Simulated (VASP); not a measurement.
Set up this calculation in VASP 6.6.1, as the native input.

| Property | Result |
| --- | --- |
| Task | single point |
| Functional | PBE |
| Potentials or basis | VASP PAW PBE potentials, release 64 (Hf_pv, Si) |
| Cutoff | 520 eV |
| k mesh | 9 × 5 × 7 |
| Occupations | gaussian, width 0.1 eV |
| Spin | no spin polarisation |
| Dipole correction | no |
| Further INCAR settings | ALGO = Fast; EDIFF = 1e-06; NBANDS = 38 |

The structure of HfSi lies in POSCAR:

```
HfSi
1.0
    3.8679403880      0.0000000000      0.0000000000
    0.0000000000      6.6994692726      0.0000000000
    0.0000000000      0.0000000000      5.2794578181
Hf Si
4 4
Direct
    0.2500000000      0.3242767310      0.3735594480
    0.7500000000      0.6757232690      0.6264405520
    0.7500000000      0.1757232690      0.8735594480
    0.2500000000      0.8242767310      0.1264405520
    0.2500000000      0.4568817598      0.8598912746
    0.7500000000      0.5431182402      0.1401087254
    0.7500000000      0.0431182402      0.3598912746
    0.2500000000      0.9568817598      0.6401087254
```

The cell comes from a database or a generator and needn't be the stable form of this composition.

One way to write it, as run:

INCAR

```
SYSTEM = HfSi
  ALGO = Fast
  EDIFF = 1E-6
  ENCUT = 520
  GGA = PE
  ISIF = 2
  ISMEAR = 0
  LASPH = .True.
  LCHARG = .False.
  LREAL = .False.
  LWAVE = .False.
  NBANDS = 38
  NELM = 100
  PREC = Accurate
  SIGMA = 0.1
```

KPOINTS

```
k-points
0
Gamma
  9 5 7
  0 0 0
```

Potentials or basis: VASP PAW PBE potentials, release 64 (Hf_pv, Si).

Command:

```sh
$ cat potpaw_PBE.64/Hf_pv/POTCAR potpaw_PBE.64/Si/POTCAR > POTCAR
$ mpirun -np 1 vasp_std > vasp.out
```

It gave:

| Property | Result |
| --- | --- |
| Pressure | 0.6 GPa |
| Largest force | 0.224 eV/Å |
| Band gap on the k mesh | none (metal or under the smearing width) |

Wall time 4.5 min on 1 thread of Intel(R) Xeon(R) 6975P-C (Granite Rapids), on a shared host, peak memory 0.39 GiB.
